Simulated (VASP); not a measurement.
# InAs (P6_3mc) in VASP: notebook, part 2 of 2

VASP 6.6.1. The steps go on from the part before.

### 3 Equation of state, r2SCAN, 26.82 Å³/atom (volume scaled by 0.94)

INCAR

```
SYSTEM = InAs
PREC = Accurate ; ENCUT = 520
EDIFF = 1E-7 ; ISMEAR = -1
SIGMA = 0.05 ; LREAL = .False.
LASPH = .True. ; NELM = 60
ALGO = Normal ; ISIF = 2
LWAVE = .False. ; LCHARG = .False.
METAGGA = R2SCAN ; LMIXTAU = .True.
```

KPOINTS

```
Automatic mesh
0
Gamma
  7 7 4
  0 0 0
```

POSCAR

```
InAs
1.0
    4.2233872557      0.0000000000      0.0000000000
   -2.1116936279      3.6575606535      0.0000000000
    0.0000000000      0.0000000000      6.9440758818
In As
2 2
Direct
    0.3333333333      0.6666666667      0.0005881400
    0.6666666667      0.3333333333      0.5005881400
    0.3333333333      0.6666666667      0.3749118600
    0.6666666667      0.3333333333      0.8749118600
```

Potentials or basis: VASP PAW PBE potentials, release 64 (In_d, As).

On the command line:

```bash
$ cat potpaw_PBE.64/In_d/POTCAR potpaw_PBE.64/As/POTCAR > POTCAR
$ mpirun -np 1 vasp_std > vasp.out
```

Wall time 3.4 min (1 thread of Intel Xeon 6975P-C (Granite Rapids), shared host); peak memory 0.26 GiB.

Results (log left out):

```
Free energy            : -76.0056 eV
Pressure               : 4.0 GPa
Largest force          : 0.020 eV/Å
Band gap on the k mesh : 0.47 eV, direct
```

Caveat: the PAW data sets were made with another functional, which shifts forces and pressure a little; spin-orbit coupling is left out, which moves the levels of the heavy elements.

### 4 Equation of state, r2SCAN, 27.39 Å³/atom (volume scaled by 0.96)

INCAR

```
ALGO = Normal
EDIFF = 1E-6
ENCUT = 520
ISIF = 2
ISMEAR = -1
LASPH = T
LCHARG = F
LMIXTAU = T
LREAL = F
LWAVE = F
METAGGA = R2SCAN
NELM = 80
PREC = Accurate
SIGMA = 0.05
```

KPOINTS

```
k-points
0
Gamma
  7 7 4
```

POSCAR

```
InAs
1.0
    4.2531303995      0.0000000000      0.0000000000
   -2.1265651998      3.6833189715      0.0000000000
    0.0000000000      0.0000000000      6.9929794359
In As
2 2
Direct
    0.3333333333      0.6666666667      0.0005881400
    0.6666666667      0.3333333333      0.5005881400
    0.3333333333      0.6666666667      0.3749118600
    0.6666666667      0.3333333333      0.8749118600
```

On the command line:

```bash
$ cat potpaw_PBE.64/In_d/POTCAR potpaw_PBE.64/As/POTCAR > POTCAR
$ mpirun -np 1 vasp_std > vasp.out
```

Run time: 2.8 min. Hardware: 1 thread of Intel Xeon 6975P-C (Granite Rapids), shared host; peak memory 0.26 GiB.

The run converged. Its results:

```yaml
Free_energy: -76.0525 eV
Pressure: 2.5 GPa
Largest_force: 0.014 eV/Å
Band_gap_on_the_k_mesh: 0.35 eV, direct
```

Caveat: the PAW data sets were made with another functional, which shifts forces and pressure a little; spin-orbit coupling is left out, which moves the levels of the heavy elements.

### 5 Equation of state, r2SCAN, 27.96 Å³/atom (volume scaled by 0.98)

INCAR

```
  PREC = Accurate
  ENCUT = 520
  EDIFF = 1E-6
  ISMEAR = -1
  SIGMA = 0.05
  LREAL = F
  LASPH = T
  NELM = 80
  ALGO = Normal
  ISIF = 2
  LWAVE = F
  LCHARG = F
  METAGGA = R2SCAN
  LMIXTAU = T
```

KPOINTS

```
regular mesh
0
Gamma
  7 7 4
```

POSCAR

```
InAs
1.0
    4.2824632602      0.0000000000      0.0000000000
   -2.1412316301      3.7087219741      0.0000000000
    0.0000000000      0.0000000000      7.0412084043
In As
2 2
Direct
    0.3333333333      0.6666666667      0.0005881400
    0.6666666667      0.3333333333      0.5005881400
    0.3333333333      0.6666666667      0.3749118600
    0.6666666667      0.3333333333      0.8749118600
```

On the command line:

```bash
$ cat potpaw_PBE.64/In_d/POTCAR potpaw_PBE.64/As/POTCAR > POTCAR
$ mpirun -np 1 vasp_std > vasp.out
```

Wall time 2.2 min (1 thread of Intel Xeon 6975P-C (Granite Rapids), shared host); peak memory 0.27 GiB.

It converged, with:

| Item | Value |
| --- | --- |
| Free energy | -76.0789 eV |
| Pressure | 1.1 GPa |
| Largest force | 0.008 eV/Å |
| Band gap on the k mesh | 0.24 eV, direct |

Caveat: the PAW data sets were made with another functional, which shifts forces and pressure a little; spin-orbit coupling is left out, which moves the levels of the heavy elements.

### 6 Equation of state, r2SCAN, 29.10 Å³/atom (volume scaled by 1.02)

INCAR

```
PREC = Accurate ; ENCUT = 520
EDIFF = 1E-6 ; ISMEAR = -1
SIGMA = 0.05 ; LREAL = False
LASPH = True ; NELM = 80
ALGO = Normal ; ISIF = 2
LWAVE = False ; LCHARG = False
METAGGA = R2SCAN ; LMIXTAU = True
```

KPOINTS is that of step 5.

POSCAR

```
InAs
1.0
    4.3399528485      0.0000000000      0.0000000000
   -2.1699764243      3.7585094180      0.0000000000
    0.0000000000      0.0000000000      7.1357325480
In As
2 2
Direct
    0.3333333333      0.6666666667      0.0005881400
    0.6666666667      0.3333333333      0.5005881400
    0.3333333333      0.6666666667      0.3749118600
    0.6666666667      0.3333333333      0.8749118600
```

Potentials or basis: VASP PAW PBE potentials, release 64 (In_d, As).

On the command line:

```bash
$ cat potpaw_PBE.64/In_d/POTCAR potpaw_PBE.64/As/POTCAR > POTCAR
$ mpirun -np 1 vasp_std > vasp.out
```

Wall time 2.3 min (1 thread of Intel Xeon 6975P-C (Granite Rapids), shared host); peak memory 0.27 GiB.

It converged, with:

| Property | Result |
| --- | --- |
| Free energy | -76.0792 eV |
| Pressure | -1.1 GPa |
| Band gap on the k mesh | none (metal or under the smearing width) |

Caveat: the PAW data sets were made with another functional, which shifts forces and pressure a little.

### 7 Equation of state, r2SCAN, 29.67 Å³/atom (volume scaled by 1.04)

INCAR

```
PREC = Accurate
ENCUT = 520
EDIFF = 1E-6
ISMEAR = -1
SIGMA = 0.05
LREAL = False
LASPH = True
NELM = 60
ALGO = Normal
ISIF = 2
LWAVE = False
LCHARG = False
METAGGA = R2SCAN
LMIXTAU = True
```

KPOINTS is that of step 6.

POSCAR

```
InAs
1.0
    4.3681351502      0.0000000000      0.0000000000
   -2.1840675751      3.7829160072      0.0000000000
    0.0000000000      0.0000000000      7.1820697720
In As
2 2
Direct
    0.3333333333      0.6666666667      0.0005881400
    0.6666666667      0.3333333333      0.5005881400
    0.3333333333      0.6666666667      0.3749118600
    0.6666666667      0.3333333333      0.8749118600
```

On the command line:

```bash
$ cat potpaw_PBE.64/In_d/POTCAR potpaw_PBE.64/As/POTCAR > POTCAR
$ mpirun -np 1 vasp_std > vasp.out
```

Run time: 2 min. Hardware: 1 thread of Intel Xeon 6975P-C (Granite Rapids), shared host; peak memory 0.27 GiB.

It converged, with:

```yaml
Free_energy: -76.0570 eV
Pressure: -2.1 GPa
Largest_force: 0.003 eV/Å
Band_gap_on_the_k_mesh: none (metal or under the smearing width)
```

Caveat: the PAW data sets were made with another functional, which shifts forces and pressure a little.

### 8 Equation of state, r2SCAN, 30.24 Å³/atom (volume scaled by 1.06)

INCAR

```
  PREC = Accurate
  ENCUT = 520
  EDIFF = 1E-6
  ISMEAR = -1
  SIGMA = 0.05
  LREAL = F
  LASPH = T
  NELM = 60
  ALGO = Normal
  ISIF = 2
  LWAVE = F
  LCHARG = F
  METAGGA = R2SCAN
  LMIXTAU = T
```

KPOINTS

```
Automatic mesh
0
Gamma
  7 7 4
```

POSCAR

```
InAs
1.0
    4.3959584172      0.0000000000      0.0000000000
   -2.1979792087      3.8070116633      0.0000000000
    0.0000000000      0.0000000000      7.2278166728
In As
2 2
Direct
    0.3333333333      0.6666666667      0.0005881400
    0.6666666667      0.3333333333      0.5005881400
    0.3333333333      0.6666666667      0.3749118600
    0.6666666667      0.3333333333      0.8749118600
```

On the command line:

```bash
$ cat potpaw_PBE.64/In_d/POTCAR potpaw_PBE.64/As/POTCAR > POTCAR
$ mpirun -np 1 vasp_std > vasp.out
```

It took 2.6 min on 1 thread of Intel Xeon 6975P-C (Granite Rapids), shared host; peak memory 0.31 GiB.

The run converged. Its results:

| Property | Result |
| --- | --- |
| Free energy | -76.0219 eV |
| Pressure | -2.9 GPa |
| Largest force | 0.007 eV/Å |
| Band gap on the k mesh | none (metal or under the smearing width) |

Caveat: the PAW data sets were made with another functional, which shifts forces and pressure a little.

### 9 Elastic constants, r2SCAN

POSCAR

```
InAs
1.0
    4.3113997005      0.0000000000      0.0000000000
   -2.1556998503      3.7337816665      0.0000000000
    0.0000000000      0.0000000000      7.0887855800
In As
2 2
Direct
    0.3333333333      0.6666666667      0.0005881400
    0.6666666667      0.3333333333      0.5005881400
    0.3333333333      0.6666666667      0.3749118600
    0.6666666667      0.3333333333      0.8749118600
```

INCAR.step1

```
PREC = Accurate
ENCUT = 600
EDIFF = 1E-8
ISMEAR = 0
SIGMA = 0.05
LREAL = False
LASPH = True
NELM = 60
ALGO = Normal
ISIF = 3
LWAVE = False
LCHARG = False
METAGGA = R2SCAN
LMIXTAU = True
IBRION = 2
NSW = 40
EDIFFG = -0.002
```

INCAR.step2

```
PREC = Accurate
ENCUT = 600
EDIFF = 1E-8
ISMEAR = 0
SIGMA = 0.05
LREAL = False
LASPH = True
NELM = 60
ALGO = Normal
ISIF = 3
LWAVE = False
LCHARG = False
METAGGA = R2SCAN
LMIXTAU = True
IBRION = 6
NFREE = 2
POTIM = 0.015
NSW = 1
```

KPOINTS

```
Automatic mesh
0
Gamma
  4 4 3
```

Potentials or basis: VASP PAW PBE potentials, release 64 (In_d, As).

On the command line:

```bash
$ cat potpaw_PBE.64/In_d/POTCAR potpaw_PBE.64/As/POTCAR > POTCAR
$ cp INCAR.step1 INCAR
$ mpirun -np 1 vasp_std > vasp.out
$ cp CONTCAR POSCAR
$ cp INCAR.step2 INCAR
$ mpirun -np 1 vasp_std > vasp.out
```

It took 38 min on 1 thread of Intel Xeon 6975P-C (Granite Rapids), shared host; peak memory 0.39 GiB.

Results (log left out):

| Property | Result |
| --- | --- |
| Relaxed volume | 28.55 Å³/atom |
| Relaxed cell | a = 4.320 Å, b = 4.320 Å, c = 7.065 Å, α = 90.00°, β = 90.00°, γ = 120.00° |
| Space group after relaxing (to 0.05 Å) | P6_3mc (No. 186) |
| Voigt bulk modulus | 53 GPa |
| Highest phonon frequency at Γ, LO-TO splitting left out | 211 cm⁻¹ |

The path:
```
step  energy change (eV)  largest force (eV/Å)  pressure (GPa)  volume (Å³)
   1              0.0000                0.0160            0.06       114.11
   2             -0.0005                0.0322           -0.03       114.30
   3             -0.0005                0.0228           -0.01       114.26
   4             -0.0006                0.0140            0.00       114.24
   5             -0.0007                0.0019            0.01       114.21
```

Final structure:
```
In As
1.0
     4.32037    0.00000    0.00000
    -2.16019    3.74155    0.00000
     0.00000    0.00000    7.06527
In As
2 2
Direct
  0.33333 0.66667 0.00034
  0.66667 0.33333 0.50034
  0.33333 0.66667 0.37516
  0.66667 0.33333 0.87516
```

Phonon frequencies in cm⁻¹ (negative: imaginary):
| q point | frequencies |
| --- | --- |
| (0.000, 0.000, 0.000) | 0 0 0 37 37 151 203 203 205 208 211 211 |

Elastic tensor in Voigt notation (GPa, in the Cartesian axes of the cell as first typed):
```
 95  41  25   0   0   0
 41  95  25   0   0   0
 25  25 109   0   0   0
  0   0   0  21   0   0
  0   0   0   0  21   0
  0   0   0   0   0  27
```

Clamped-ion elastic tensor (GPa):
```
120  28  12   0   0   0
 28 120  12   0   0   0
 12  12 134   0   0   0
  0   0   0  29   0   0
  0   0   0   0  29   0
  0   0   0   0   0  46
```

Caveat: the k mesh is coarse (spacing up to 0.42 Å⁻¹), so the values aren't converged; the PAW data sets were made with another functional, which shifts forces and pressure a little.

### 10 Equation of state, r2SCAN

No new run: the results of the series are fitted here.

Results:

| Quantity | Value |
| --- | --- |
| Equilibrium volume | 28.52 Å³/atom |
| Bulk modulus at fixed shape and positions | 57 GPa |
| Pressure derivative of the bulk modulus | 4.9 |

Energy against volume, from the lowest point:
```tsv
volume (Å³/atom)	energy (meV/atom)
26.817	20.36
27.387	8.64
27.958	2.04
28.529	0.00
29.099	1.97
29.670	7.52
30.240	16.29
```

Caveat: the cell was scaled at fixed shape and fractional positions, which overstates the stiffness of a crystal with free parameters, most of all of layers and chains; the PAW data sets were made with another functional, which shifts forces and pressure a little.

### 11 For comparison

An earlier run on the cell as given: functional PBE; potentials or basis VASP PAW PBE potentials, release 64 (In_d, As); cutoff 520 eV; k mesh 7 × 7 × 4; occupations fermi-dirac, width 0.05 eV; no spin polarisation.

- Pressure: 2.0 GPa
- Largest force: 0.009 eV/Å
- Band gap on the k mesh: none (metal or under the smearing width)
